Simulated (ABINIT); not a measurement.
## TiRh: single point with WC

The system is TiRh.

```
Rh Ti
1.0
     2.98800    0.00000    0.00000
     0.00000    2.98800    0.00000
     0.00000    0.00000    3.35000
Rh Ti
1 1
Direct
  0.00000 0.00000 0.00000
  0.50000 0.50000 0.50000
```

```yaml
Program: ABINIT 10.8.3 (patched build)
Task: single point
Functional: WC
Potentials_or_basis: JTH PAW PBE v2.0
Cutoff: 517 eV
k_mesh: 9 × 9 × 8
Occupations: fermi-dirac, width 0.05 eV
Spin: no spin polarisation
```

```json
{
  "Pressure": "-5.5 GPa",
  "Band gap on the k mesh": "none (metal or under the smearing width)",
  "Valence electrons inside the program's atomic spheres": "Rh 14.92; Ti 10.18"
}
```

Stress tensor (GPa, compression positive):
```
-6.54  0.00  0.00
 0.00 -6.54  0.00
 0.00  0.00 -3.53
```

Levels at points of the mesh, in eV from the Fermi level:
| k point | band 12 | band 13 | band 14 | band 15 | band 16 | band 17 |
| --- | --- | --- | --- | --- | --- | --- |
| (0.00, 0.00, 0.00) | -2.42 | -2.42 | -1.75 | 0.33 | 1.23 | 2.53 |
| (0.00, 0.00, 0.50) | -2.23 | -2.23 | -1.34 | -1.24 | -0.43 | 0.77 |

Wall time 46 s on 1 thread of Arm Neoverse V2 (shared host), peak memory 0.12 GiB.

Caveat: the PAW data sets were made with another functional, which shifts forces and pressure a little.
